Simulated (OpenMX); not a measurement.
## Ga2O3: equation of state with LDA

Ga2O3:

```xyz
10
Lattice="2.3179 1.2581 4.4743 -2.5510 1.4287 4.5492 0.0312 -3.0044 4.6137" Properties=species:S:1:pos:R:3 pbc="T T T"
Ga   -0.0777   -0.1081    4.8541
Ga   -0.0329   -0.0594    1.9775
Ga   -0.1181   -0.2075    8.7913
Ga   -0.1558   -0.2684   11.6644
O    -1.1324    1.2958    7.9375
O    -0.8006   -1.7461    8.0079
O     1.5577   -0.0994    7.9207
O     0.9209   -1.6026    5.6984
O     0.6070    1.4082    5.6278
O    -1.7774   -0.2001    5.7061
```

```yaml
Program: OpenMX 3.8.5
Task: equation of state
Functional: LDA
Potentials_or_basis: OpenMX 2013 LDA set, Ga7.0-s3p2d2, O6.0-s2p2d1, fixed grid of 54 × 56 × 56 points
k_mesh: 7 × 7 × 7
Occupations: fermi-dirac, width 0.05 eV
Spin: no spin polarisation
Mixing_scheme: rmm-diisk
SCF_threshold: 1e-08 Ha
Solver: band
Grid_points_held_for_all_volumes: 54 × 56 × 56
```

```
Equilibrium volume                        : 9.69 Å³/atom
Bulk modulus at fixed shape and positions : 225 GPa
Pressure derivative of the bulk modulus   : 4.6
```

Energy against volume, from the lowest point:
| volume (Å³/atom) | energy (meV/atom) |
| --- | --- |
| 9.027 | 35.87 |
| 9.219 | 17.17 |
| 9.412 | 5.44 |
| 9.604 | 0.00 |
| 9.796 | 0.20 |
| 9.988 | 5.42 |
| 10.180 | 15.13 |

Caveat: the basis has few d functions beyond the semicore shells, which can make volumes several per cent too large; volumes in these bases differ from converged ones by about 1 %, for some elements by several; the cell was scaled at fixed shape and fractional positions, which overstates the stiffness of a crystal with free parameters, most of all of layers and chains; the basis of atomic orbitals isn't converged, which shifts pressures, moduli and gaps.
